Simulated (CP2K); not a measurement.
# Ti2Ag (I4/mmm) in CP2K: reference runs

How does Ti2Ag come out in PBEsol? The cell is run as given.

Everything below comes from runs of CP2K 2026.2. Logs are shortened: lines on timing, memory, paths and dates and some standing lists are left out, and cuts for length are marked.

## (1) The structure

The structure is tetragonal, space group I4/mmm (No. 139). Conventional cell: a = 2.945 Å, b = 2.945 Å, c = 11.824 Å, α = 90.00°, β = 90.00°, γ = 90.00°. Ag (site symmetry 4/mmm) is surrounded by 8 Ti at 2.91 Å and 4 Ag at 2.95 Å. Around Ti (site symmetry 4mm) lie 8 Ti at 2.79 to 2.95 Å and 4 Ag at 2.91 Å.

The cell comes from a database or a generator and needn't be the stable form of this composition.

## (2) Single point, PBEsol

Input file ti2ag_scf.inp:

```
&GLOBAL
  PROJECT ti2ag_scf
  RUN_TYPE ENERGY_FORCE
  PRINT_LEVEL LOW
&END GLOBAL
&FORCE_EVAL
  METHOD QS
  STRESS_TENSOR ANALYTICAL
  &DFT
    BASIS_SET_FILE_NAME BASIS_MOLOPT_UZH
    POTENTIAL_FILE_NAME POTENTIAL_UZH
    &MGRID
      CUTOFF 450
      REL_CUTOFF 60
      NGRIDS 5
    &END MGRID
    &QS
      METHOD GPW
      EPS_DEFAULT 1.0E-10
    &END QS
    &KPOINTS
      SCHEME MONKHORST-PACK 13 13 13
      GAMMA_CENTERED T
      SYMMETRY T
      SYMMETRY_BACKEND SPGLIB
    &END KPOINTS
    &SCF
      SCF_GUESS ATOMIC
      EPS_SCF 1.0E-6
      MAX_SCF 100
      ADDED_MOS 21
      CHOLESKY OFF
      EPS_EIGVAL 1.0E-7
      &DIAGONALIZATION ON
        ALGORITHM STANDARD
      &END DIAGONALIZATION
      &MIXING ON
        METHOD BROYDEN_MIXING
        ALPHA 0.4
        BETA 1.5
        NBUFFER 8
      &END MIXING
      &SMEAR ON
        METHOD FERMI_DIRAC
        ELECTRONIC_TEMPERATURE [K] 580.226
      &END SMEAR
    &END SCF
    &XC
      &XC_FUNCTIONAL
        &GGA_X_PBE_SOL
        &END GGA_X_PBE_SOL
        &GGA_C_PBE_SOL
        &END GGA_C_PBE_SOL
      &END XC_FUNCTIONAL
    &END XC
    &PRINT
      &KPOINTS ON
      &END KPOINTS
      &MULLIKEN ON
      &END MULLIKEN
      &MO ON
        ENERGIES T
        OCCUPATION_NUMBERS T
        &EACH
          QS_SCF 0
        &END EACH
        ADD_LAST NUMERIC
      &END MO
      &LOWDIN ON
      &END LOWDIN
      &HIRSHFELD ON
        SHAPE_FUNCTION DENSITY
      &END HIRSHFELD
    &END PRINT
  &END DFT
  &SUBSYS
    &CELL
      A 6.2680718788 0.0000000000 0.0000000000
      B 4.8840803405 3.9286746244 0.0000000000
      C -5.5760761096 -1.9643373122 2.0826615713
      PERIODIC XYZ
    &END CELL
    &COORD
      Ag  0.0000000000 0.0000000000 0.0000000000
      Ti  7.4887886511 2.6381467328 0.0000000000
      Ti  3.6633635682 1.2905278916 0.0000000000
    &END COORD
    &KIND Ag
      BASIS_SET TZVP-MOLOPT-PBE-GTH-q11
      POTENTIAL GTH-PBE-q11
    &END KIND
    &KIND Ti
      BASIS_SET TZVP-MOLOPT-PBE-GTH-q12
      POTENTIAL GTH-PBE-q12
    &END KIND
    &PRINT
      &ATOMIC_COORDINATES ON
      &END ATOMIC_COORDINATES
      &CELL ON
      &END CELL
      &SYMMETRY ON
      &END SYMMETRY
    &END PRINT
  &END SUBSYS
  &PRINT
    &FORCES ON
    &END FORCES
    &STRESS_TENSOR ON
    &END STRESS_TENSOR
  &END PRINT
&END FORCE_EVAL
```

Potentials or basis: POTENTIAL_UZH Ag GTH-PBE-q11, Ti GTH-PBE-q12; TZVP-MOLOPT-PBE-GTH basis.

Command:

```
$ OMP_NUM_THREADS=1 cp2k.psmp -i ti2ag_scf.inp -o ti2ag_scf.out
```

ti2ag_scf.out:

```text

 CP2K| version string:                                       CP2K version 2026.2
 CP2K| Input file name                                             ti2ag_scf.inp

 GLOBAL| Force Environment number                                              1
 GLOBAL| Basis set file name                                    BASIS_MOLOPT_UZH
 GLOBAL| Potential file name                                       POTENTIAL_UZH
 GLOBAL| MM Potential file name                                     MM_POTENTIAL
 GLOBAL| Coordinate file name                                      __STD_INPUT__
 GLOBAL| Method name                                                        CP2K
 GLOBAL| Project name                                                  ti2ag_scf
 GLOBAL| Run type                                                   ENERGY_FORCE
 GLOBAL| FFT library                                                       FFTW3
[... 8 lines left out ...]
 GLOBAL| CPU model name                                                  UNKNOWN

 CELL| Volume [angstrom^3]:                                            51.285989
 CELL| Vector a [angstrom]:       6.268     0.000     0.000   |a| =     6.268072
 CELL| Vector b [angstrom]:       4.884     3.929     0.000   |b| =     6.268072
 CELL| Vector c [angstrom]:      -5.576    -1.964     2.083   |c| =     6.268072
 CELL| Angle (b,c), alpha [degree]:                                   152.823013
 CELL| Angle (a,c), beta  [degree]:                                   152.823013
 CELL| Angle (a,b), gamma [degree]:                                    38.812632
 CELL| Numerically orthorhombic:                                              NO
 CELL| Periodicity                                                           XYZ

 CELL_REF| Volume [angstrom^3]:                                        51.285989
 CELL_REF| Vector a [angstrom     6.268     0.000     0.000   |a| =     6.268072
 CELL_REF| Vector b [angstrom     4.884     3.929     0.000   |b| =     6.268072
 CELL_REF| Vector c [angstrom    -5.576    -1.964     2.083   |c| =     6.268072
 CELL_REF| Angle (b,c), alpha [degree]:                               152.823013
 CELL_REF| Angle (a,c), beta  [degree]:                               152.823013
 CELL_REF| Angle (a,b), gamma [degree]:                                38.812632
 CELL_REF| Numerically orthorhombic:                                          NO
 CELL_REF| Periodicity                                                       XYZ

[... 8 lines left out ...]
 TOTAL NUMBERS AND MAXIMUM NUMBERS

  Total number of            - Atomic kinds:                                   2
                             - Atoms:                                          3
                             - Shell sets:                                     3
                             - Shells:                                        32
                             - Primitive Cartesian functions:                 17
                             - Cartesian basis functions:                    122
                             - Spherical basis functions:                    104

  Maximum angular momentum of- Orbital basis functions:                        3
                             - Local part of the GTH pseudopotential:          2
                             - Non-local part of the GTH pseudopotential:      4

 MODULE QUICKSTEP: ATOMIC COORDINATES IN ANGSTROM

   Atom Kind Element         X             Y             Z       Z(eff)     Mass
      1    1 Ag   47      0.000000      0.000000      0.000000  11.0000 107.8682
      2    2 Ti   22      7.488789      2.638147      0.000000  12.0000  47.8670
      3    2 Ti   22      3.663364      1.290528      0.000000  12.0000  47.8670

 Crystal Symmetry Information
       International Symbol:                                              I4/mmm
       Point Group Symbol:                                                 4/mmm
       Schoenflies Symbol:                                                D4h^17
       Number of Symmetry Operations:                                         16

 SCF PARAMETERS         Density guess:                                    ATOMIC
                        --------------------------------------------------------
                        max_scf:                                             100
[... 7 lines left out ...]
                        --------------------------------------------------------
                        level_shift [a.u.]:                             0.000000
                        added MOs                                        21    0
                        --------------------------------------------------------
                        Mixing method:                            BROYDEN_MIXING
[... 11 lines left out ...]
 *******************************************************************************
 BRILLOUIN| K-point scheme                                        Monkhorst-Pack
 BRILLOUIN| K-Point grid                                            13   13   13
 BRILLOUIN| Gamma-centered k-point mesh                                     ON
 BRILLOUIN| K-point symmetry accuracy                               0.100000E-05
 BRILLOUIN| K-Point point group symmetrization                                ON
 BRILLOUIN| Symmetry backend                                             SPGLIB
 BRILLOUIN| Symmetry reduction method                                    SPGLIB
 BRILLOUIN| Wavefunction type                                            COMPLEX
 BRILLOUIN| List of Kpoints [2 Pi/Bohr]                                      196
 BRILLOUIN| Number           Weight            X              Y              Z
 BRILLOUIN|     1           0.00364       -0.46154       -0.46154       -0.46154
 BRILLOUIN|     2           0.00364       -0.46154       -0.46154       -0.38462
 BRILLOUIN|     3           0.00364       -0.46154       -0.46154       -0.30769
 BRILLOUIN|     4           0.00364       -0.46154       -0.46154       -0.23077
 BRILLOUIN|     5           0.00364       -0.46154       -0.46154       -0.15385
 BRILLOUIN|     6           0.00364       -0.46154       -0.46154       -0.07692
[... 32 lines left out ...]
 BRILLOUIN|    39           0.00364       -0.46154       -0.07692       -0.23077
 BRILLOUIN|    40           0.00364       -0.46154       -0.07692        0.07692
 [... further k-points ...]
 *******************************************************************************

 Extrapolation method: initial_guess

 Number of electrons:                                                         35
 Number of occupied orbitals:                                                 18
 Number of molecular orbitals:                                                39

 Number of orbital functions:                                                104
 Number of independent orbital functions:                                    104

 SCF WAVEFUNCTION OPTIMIZATION

  Step     Update method      Time    Convergence         Total energy    Change
  ------------------------------------------------------------------------------
     1 NoMix/Diag. 0.40E+00   38.3     0.83154759      -153.6491990745 -1.54E+02
     2 Broy./Diag. 0.40E+00   28.1     0.34449743      -155.8181784826 -2.17E+00
     3 Broy./Diag. 0.40E+00   28.1     0.03499993      -154.2424346840  1.58E+00
     4 Broy./Diag. 0.40E+00   28.1     0.04085937      -153.1949876375  1.05E+00
     5 Broy./Diag. 0.40E+00   28.1     0.03793660      -152.7677690325  4.27E-01
     6 Broy./Diag. 0.40E+00   28.0     0.00273498      -153.0217969248 -2.54E-01
     7 Broy./Diag. 0.40E+00   28.1     0.00196586      -152.9999521999  2.18E-02
     8 Broy./Diag. 0.40E+00   28.0     0.00104864      -153.0077404773 -7.79E-03
     9 Broy./Diag. 0.40E+00   28.0     0.00016446      -153.0047341988  3.01E-03
    10 Broy./Diag. 0.40E+00   28.1     0.00028831      -153.0061433597 -1.41E-03
    11 Broy./Diag. 0.40E+00   28.5     0.00005157      -153.0060618924  8.15E-05
    12 Broy./Diag. 0.40E+00   28.9     0.00001169      -153.0060655819 -3.69E-06
    13 Broy./Diag. 0.40E+00   28.8     0.00000590      -153.0060811854 -1.56E-05
    14 Broy./Diag. 0.40E+00   29.2     0.00000334      -153.0060890434 -7.86E-06
    15 Broy./Diag. 0.40E+00   28.9     0.00000086      -153.0060920357 -2.99E-06

  *** SCF run converged in    15 steps ***

  Electronic density on regular grids:        -34.9999999969        0.0000000031
  Core density on regular grids:               34.9999999974       -0.0000000026
  Total charge density on r-space grids:        0.0000000006
  Total charge density g-space grids:           0.0000000006

  Overlap energy of the core charge distribution:               0.00000000027325
  Self energy of the core charge distribution:               -272.86241381012690
  Core Hamiltonian energy:                                     73.96493052540808
  Hartree energy:                                              66.04086062315405
  Exchange-correlation energy:                                -20.14884413651554
  Electronic entropic energy:                                  -0.00062523758611
  Fermi energy:                                                 0.36971723614684

  Total energy:                                              -153.00609203566322
  Total energy (extrapolated to T->0):                       -153.00577941687015

 MO| EIGENVALUES AND OCCUPATION NUMBERS FOR K POINT 1
 MO|
 MO|  Index      Eigenvalue [a.u.]        Eigenvalue [eV]             Occupation
 MO|      1              -1.717718             -46.741488               2.000000
 MO|      2              -1.713140             -46.616912               2.000000
 MO|      3              -0.851249             -23.163666               2.000000
 MO|      4              -0.842951             -22.937865               2.000000
 MO|      5              -0.842390             -22.922593               2.000000
 MO|      6              -0.836612             -22.765377               2.000000
[... 31 lines left out ...]
 MO|     38               1.144931              31.155159               0.000000
[... 584 lines left out ...]
 MO|     38               1.122337              30.540349               0.000000
 MO|     39               1.171711              31.883888               0.000000
 MO| Sum:                                                              34.030243
 MO| E(Fermi):            0.369717 a.u.         10.060518 eV

 [... the levels of further k-points ...]

 !-----------------------------------------------------------------------------!
                     Mulliken Population Analysis

 #  Atom  Element  Kind  Atomic population                           Net charge
       1     Ag       1         11.016241                             -0.016241
       2     Ti       2         11.991881                              0.008119
       3     Ti       2         11.991877                              0.008123
 # Total charge                             35.000000                  0.000000

 !-----------------------------------------------------------------------------!

 !-----------------------------------------------------------------------------!
                           Hirshfeld Charges

  #Atom  Element  Kind  Ref Charge     Population                    Net charge
      1       Ag     1      11.000         10.871                         0.129
      2       Ti     2      12.000         12.064                        -0.064
      3       Ti     2      12.000         12.064                        -0.064

  Total Charge                                                           -0.000
 !-----------------------------------------------------------------------------!

 LOWDIN POPULATION ANALYSIS

 #  Atom  Element  Kind  Atomic population                           Net charge
       1     Ag       1         11.636001                             -0.636001
       2     Ti       2         11.682000                              0.318000
       3     Ti       2         11.681999                              0.318001
 # Total charge                             35.000000                  0.000000

 ENERGY| Total FORCE_EVAL ( QS ) energy [hartree]           -153.006089328410695

 FORCES| Atomic forces [hartree/bohr]
 FORCES|   Atom     x               y               z               |f|
 FORCES|      1 -7.42599107E-09  1.60167311E-09 -6.00451311E-11   7.59699319E-09
 FORCES|      2  2.79224841E-04  9.83608872E-05  1.89472207E-08   2.96042862E-04
 FORCES|      3 -2.79217472E-04 -9.83625088E-05 -1.88870067E-08   2.96036451E-04
 FORCES| Sum    -5.68975738E-11 -1.99599254E-11  1.68867384E-13
 FORCES| Total atomic force                                       6.02972723E-11

 STRESS| Analytical stress tensor [bar]
 STRESS|                        x                   y                   z
 STRESS|      x       -2.64868382289E+04   1.48465955101E+03   4.11125077257E+00
 STRESS|      y        1.48465955101E+03  -3.01782945937E+04   1.45195999361E+00
 STRESS|      z        4.11125077257E+00   1.45195999361E+00  -3.06990444208E+04
 STRESS| 1/3 Trace                                            -2.91213924145E+04
 STRESS| Determinant                                          -2.44709258652E+13

 STRESS| Eigenvectors and eigenvalues of the analytical stress tensor [bar]
 STRESS|                        1                   2                   3
 STRESS| Eigenvalues  -3.07013058505E+04  -3.06990484302E+04  -2.59638229627E+04
 STRESS|      x          -0.332261199963     -0.001376755600      0.943186407633
 STRESS|      y           0.943186171864      0.001136920422      0.332262776454
 STRESS|      z          -0.001529772527      0.999998405977      0.000920782300
```

Wall time 8 min (1 thread of Arm Neoverse V2, shared host); peak memory 0.88 GiB.

What came out:

| Property | Result |
| --- | --- |
| Free energy | -4163.5074 eV |
| Pressure | -2.9 GPa |
| Largest force | 0.015 eV/Å |
| Band gap on the k mesh | none (metal or under the smearing width) |
| Mulliken charges | Ag -0.02; Ti +0.01 e |
| Hirshfeld charges | Ag +0.13; Ti -0.06 e |

Forces on the atoms (eV/Å):
```
Ag   0.000  0.000  0.000
Ti   0.014  0.005  0.000
Ti  -0.014 -0.005  0.000
```

Stress tensor (GPa, compression positive):
```
-2.65  0.15  0.00
 0.15 -3.02  0.00
 0.00  0.00 -3.07
```

Caveat: Mulliken charges move with the basis; the potentials were made for another functional, which shifts forces and pressure; the basis of atomic orbitals isn't converged, which shifts pressures, moduli and gaps.
